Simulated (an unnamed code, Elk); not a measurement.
**MgTe at several volumes, all electrons**

```xyz
4
Lattice="4.5400 0.0000 0.0000 -2.2700 3.9318 0.0000 0.0000 0.0000 7.3950" Properties=species:S:1:pos:R:3 pbc="T T T"
Mg    0.0000    2.6212    0.0000
Mg    2.2700    1.3106    3.6975
Te    0.0000    2.6212    2.7361
Te    2.2700    1.3106    6.4336
```

Atom numbers follow the list: Mg1, Mg2, Te3, Te4.

The cell is COD entry 1538744, as deposited and not checked against the literature; nothing was relaxed.

No spin–orbit coupling, which matters for the heavy atoms here.

Level of theory: Elk 11.2.3 with local patches, DFT, PBE, all-electron APW+lo, Dirac cores, scalar-relativistic bands.

Settings: a Γ-centred 7×7×4 k mesh, Fermi–Dirac smearing of 0.0544 eV, R·Kmax = 8 on the mean sphere radius, lmax = 10, no spin polarisation; local orbitals for empty d or f shells were added to the species files; the unnamed code's LAPW agrees with Elk's plain run of this crystal within 0.15 eV in the gap (where the two part, Elk's levels and gaps are left out).

Sphere radii are held at Mg 2.18, Te 2.58 bohr in all runs.

| run | gap on the k mesh (eV) | sphere charge Mg1 (e) | sphere charge Te3 (e) |
| --- | --- | --- | --- |
| V/V(cell) = 0.94 | 2.84 | 10.483 | 50.099 |
| V/V(cell) = 0.96 | 2.73 | 10.470 | 50.084 |
| V/V(cell) = 0.98 | 2.64 | 10.458 | 50.070 |
| V/V(cell) = 0.99 | 2.59 | 10.452 | 50.063 |
| V/V(cell) = 1 | 2.54 | 10.446 | 50.056 |
| V/V(cell) = 1.01 | 2.50 | 10.441 | 50.050 |
| V/V(cell) = 1.02 | 2.45 | 10.436 | 50.043 |
| V/V(cell) = 1.04 | 2.36 | 10.426 | 50.031 |
| V/V(cell) = 1.06 | 2.28 | 10.416 | 50.019 |

Wall time of the runs with 4 atoms in the input: unnamed code, 1.7 min. They ran on one thread of various Arm Neoverse and Intel Xeon processors (where recorded). The times give a sense of scale. Some hosts were shared, so the times are rough. The unnamed code was a development build.
